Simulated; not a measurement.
## Two inputs for CsCdCl3

This input was run with an electronic-structure code:

```yaml
crystal:
  lattice:
    - [7.418, 0.0, 0.0]
    - [-3.709, 6.4241764453, 0.0]
    - [0.0, 0.0, 18.39]
  atoms:
    - { symbol: Cs, position: [0.3333333333, 0.6666666667, 0.091] }
    - { symbol: Cs, position: [0.6666666667, 0.3333333333, 0.591] }
    - { symbol: Cs, position: [0.3333333333, 0.6666666667, 0.409] }
    - { symbol: Cs, position: [0.6666666667, 0.3333333333, 0.909] }
    - { symbol: Cs, position: [0.0, 0.0, 0.25] }
    - { symbol: Cs, position: [0.0, 0.0, 0.75] }
    - { symbol: Cd, position: [0.3333333333, 0.6666666667, 0.838] }
    - { symbol: Cd, position: [0.6666666667, 0.3333333333, 0.338] }
    - { symbol: Cd, position: [0.3333333333, 0.6666666667, 0.662] }
    - { symbol: Cd, position: [0.6666666667, 0.3333333333, 0.162] }
    - { symbol: Cd, position: [0.0, 0.0, 0.0] }
    - { symbol: Cd, position: [0.0, 0.0, 0.5] }
    - { symbol: Cl, position: [0.509, 0.018, 0.25] }
    - { symbol: Cl, position: [0.491, 0.509, 0.75] }
    - { symbol: Cl, position: [0.982, 0.491, 0.25] }
    - { symbol: Cl, position: [0.491, 0.982, 0.75] }
    - { symbol: Cl, position: [0.509, 0.491, 0.25] }
    - { symbol: Cl, position: [0.018, 0.509, 0.75] }
    - { symbol: Cl, position: [0.834, 0.668, 0.0838] }
    - { symbol: Cl, position: [0.166, 0.834, 0.5838] }
    - { symbol: Cl, position: [0.332, 0.166, 0.0838] }
    - { symbol: Cl, position: [0.166, 0.332, 0.5838] }
    - { symbol: Cl, position: [0.834, 0.166, 0.0838] }
    - { symbol: Cl, position: [0.668, 0.834, 0.5838] }
    - { symbol: Cl, position: [0.332, 0.166, 0.4162] }
    - { symbol: Cl, position: [0.166, 0.834, 0.9162] }
    - { symbol: Cl, position: [0.834, 0.668, 0.4162] }
    - { symbol: Cl, position: [0.668, 0.834, 0.9162] }
    - { symbol: Cl, position: [0.834, 0.166, 0.4162] }
    - { symbol: Cl, position: [0.166, 0.332, 0.9162] }
kpoints:
  mp_grid: { grid: [5, 5, 2] }
scf:
  occupations: { method: fermi_dirac, width: 0.02 }
hamiltonian:
  xc: lda
  pseudopotentials: { kind: paw }
output:
  forces: true
  stress: true
  populations: true
  efg:
    quadrupole_moments_barn: { Cs: -0.00343, Cl: -0.08112 }
    contact_densities: true
```

It converged. Of its output the block on the nuclei alone is shown, without the SCF iterations, energies, forces and stress (one atom of each set):

```
--- PAW observables at the nuclei: V_zz in 10²¹ V/m², potentials from the cell's mean, atoms counted from 1 ---
  atom   1  Cs V_zz =    +1.407273   η = 0.0000   by run symmetry: allowed   C_q = -0.1167 MHz
            electrostatic potential = -9373.897724 V   contact ρ = 1893238.464144 e/Å³
  atom   5  Cs V_zz =    -0.045036   η = 0.0000   by run symmetry: allowed   C_q = +0.0037 MHz
            electrostatic potential = -9374.003387 V   contact ρ = 1893238.900201 e/Å³
  atom   7  Cd V_zz =    -0.203475   η = 0.0000   by run symmetry: allowed
            electrostatic potential = -7701.946191 V   contact ρ = 1031684.842205 e/Å³
  atom  11  Cd V_zz =    -0.322103   η = 0.0000   by run symmetry: allowed
            electrostatic potential = -7701.736972 V   contact ρ = 1031682.832435 e/Å³
  atom  13  Cl V_zz =    -7.663828   η = 0.1203   by run symmetry: allowed   C_q = +15.0324 MHz
            electrostatic potential = -1775.400361 V   contact ρ = 23906.337177 e/Å³
  atom  19  Cl V_zz =   +14.242837   η = 0.0180   by run symmetry: allowed   C_q = -27.9369 MHz
            electrostatic potential = -1775.451704 V   contact ρ = 23905.792675 e/Å³
```

(1) Can these gradients be trusted, and how do they compare with a run on standard settings?

Results:

(1) As results of these settings, within the limits told below. Against the standard input the change is `hamiltonian.xc`: pbe → lda. A site carries the number of its first atom; V_zz in 10²¹ V/m².

```csv
site,atom,V_zz standard,η standard,V_zz here,η here
Cs1,1,1.36,0.00,1.41,0.00
Cs5,5,-0.020,0.00,-0.045,0.00
Cd7,7,-0.29,0.00,-0.20,0.00
Cd11,11,-0.33,0.00,-0.32,0.00
Cl13,13,-7.44,0.15,-7.66,0.12
Cl19,19,13.80,0.02,14.24,0.02
```

The largest change of V_zz is on Cl19, from 13.80 to 14.24. In per cent, |V_zz| changes by +4 on Cs, +3 on Cl (all sites that start above 0.5). SCF iterations: 7 and 8.

On the reference run: The largest force is 0.6 eV/Å, so the atoms aren't at the calculated equilibrium and relaxing them would move these values. Without spin–orbit coupling (the program notes it for Cd and Cs) the gradients can shift by some per cent, and by up to a factor of two, as the program warns.

Of two timed runs behind this (inputs of 30 atoms), the shorter needed 94 s of wall time and the longer 2.9 min, on one thread of Intel Xeon Platinum 8488C (Sapphire Rapids). Launch command: `dft run input.yaml --threads 1 --pin off --max-ram 3072MiB --backend cpu --events-out ev --progress --plain --runs-dir out`. The hosts were shared, and the program was a development build.
